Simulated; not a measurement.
**Calculated with an electronic-structure code: LaFeO3, settings compared**

Launch command:

```bash
dft run input.yaml --threads 1 --pin off --max-ram 2560MiB --backend cpu --events-out ev --progress --plain --runs-dir out
```

The input file (plane waves):

```yaml
crystal:
  lattice:
    - [3.876754, 0.0, 0.0]
    - [0.0, 3.876754, 0.0]
    - [0.0, 0.0, 3.876754]
  atoms:
    - { symbol: Fe, position: [0.5, 0.5, 0.5] }
    - { symbol: O, position: [0.5, 0.5, 0.0] }
    - { symbol: O, position: [0.0, 0.5, 0.5] }
    - { symbol: O, position: [0.5, 0.0, 0.5] }
    - { symbol: La, position: [0.0, 0.0, 0.0] }
  symmetry: { tolerance: 0.0003 }
kpoints:
  mp_grid: { grid: [5, 5, 5], shift: [0, 0, 0] }
magnetization:
  spin_polarized: false
scf:
  occupations: { method: fermi_dirac, width: 0.0463 }
hamiltonian:
  pseudopotentials: { kind: paw }
  xc: pbe
basis:
  ecutwfc: 420
output:
  forces: true
  stress: true
  eigenvalues: true
```

Origin of the cell: a database entry, scaled a little.

Output of this run (shortened):

```
SCF iter   1: F=—  HF=-12436.588843 eV  Δρ=8.46e-3  dr2=4.00e-2
SCF iter   2: F=—  HF=-12436.585465 eV  Δρ=3.54e-3  dr2=7.91e-3
SCF iter   3: F=—  HF=-12436.584640 eV  Δρ=7.35e-4  dr2=3.99e-4
SCF iter   4: F=—  HF=-12436.584621 eV  Δρ=2.73e-4  dr2=2.31e-5
SCF iter   5: F=—  HF=-12436.583797 eV  Δρ=1.40e-4  dr2=1.10e-5
SCF iter   6: F=—  HF=-12436.583794 eV  Δρ=4.35e-5  dr2=1.19e-6
SCF iter   7: F=-12436.583794 eV  HF=-12436.583794 eV  Δρ=1.16e-5  dr2=8.14e-8
SCF 1 converged in 7 iterations: F = -12436.583794 eV  dr2 = 8.14e-8
SCF converged after 7 iterations
Free energy (F): -12436.583794 eV
Harris-Foulkes:  -12436.583794 eV  (|F-HF|=4.55e-8)
Internal energy: -12436.517744 eV  (E = F + TS)
E sigma→0 (E₀):  -12436.550769 eV
Entropy (-TS):   -0.066050 eV (-13.210 meV/atom)
Fermi energy:    13.692882 eV
--- Per-component energies (eV) ---
  E_band       = -228.803257
  E_kinetic    = 1061.834571
  E_local      = -4056.808702  (includes V_loc(G=0)·N_el)
  E_nonlocal   = 458.615799
  E_hartree    = 1676.292721
  E_xc         = -477.939906
  E_vxc        = -581.143123  (∫ρ·V_xc dr)
  E_paw        = -7253.918801  (= ΣΔE_a)
  E_vpaw       = -463.883761  (= ΣTr[D̂ρ^β])
  E_aug_tail   = 0.008448  (compensation charges beyond the density's cutoff)
  E_ewald      = -3844.601876
  E_smearing   = -0.066050  (= −TS)
  Σ components = -12436.583794   (vs F -12436.583794, Δ=0.00e0)
--- Forces (eV/Å), atoms counted from 1 ---
  atom   1  Fe     0.000000    -0.000000    -0.000000
  atom   2  O      0.000000    -0.000000     0.000000
  atom   3  O      0.000000    -0.000000     0.000000
  atom   4  O     -0.000000    -0.000000    -0.000000
  atom   5  La     0.000000    -0.000000    -0.000000
  max |Σ_I F_I| component: 0.0 eV/Å
--- Stress (GPa, compression-positive) ---
       -8.286787       0.000000       0.000000
       -0.000000      -8.286787       0.000000
        0.000000       0.000000      -8.286787
  P = ⅓ Tr σ = -8.2868 GPa (-82.868 kbar)
```

The same input was run again with these changes:

1. `basis.ecutrho_ratio` default → 4
2. `scf.algorithm` default → density_mixing; `basis.ecutwfc` 420 → "44.1 Ry"
3. `scf.convergence.dr2_threshold` default → 1.0e-06; `scf.mixing.preconditioner` default → ldos; `hamiltonian.pseudopotentials` { kind: paw } → { kind: nc, accuracy: standard }
4. `scf.mixing` default → { algorithm: anderson, beta: 0.005, ndim: 1 }; `scf.max_iter` default → 100

```csv
run,end,SCF iterations,P (GPa),max force component (eV/Å),moment (μB),ΔE(σ→0) (meV/atom)
base,converged,7,-8.29,0.000,–,0
1,converged,7,-8.29,0.000,–,0.00
2,converged,8,-8.29,0.000,–,-4.46
3,converged,9,-9.05,0.000,–,–
4,converged,36,-8.29,0.000,–,0.00
```

Energies are compared only where functional, datasets, charge and starting cell are the same.

Caveats of the base run: no spin polarisation, so a magnetic state may lie lower; no spin-orbit coupling, though heavy elements are present; the k mesh is coarse if the cell is a metal.

Run 3: the SCF threshold is loose for forces; the cutoff lies below the datasets' advice.

The base run ran for 0.8 s of wall time on 1 CPU thread(s) of a shared host, from the program's own first density.
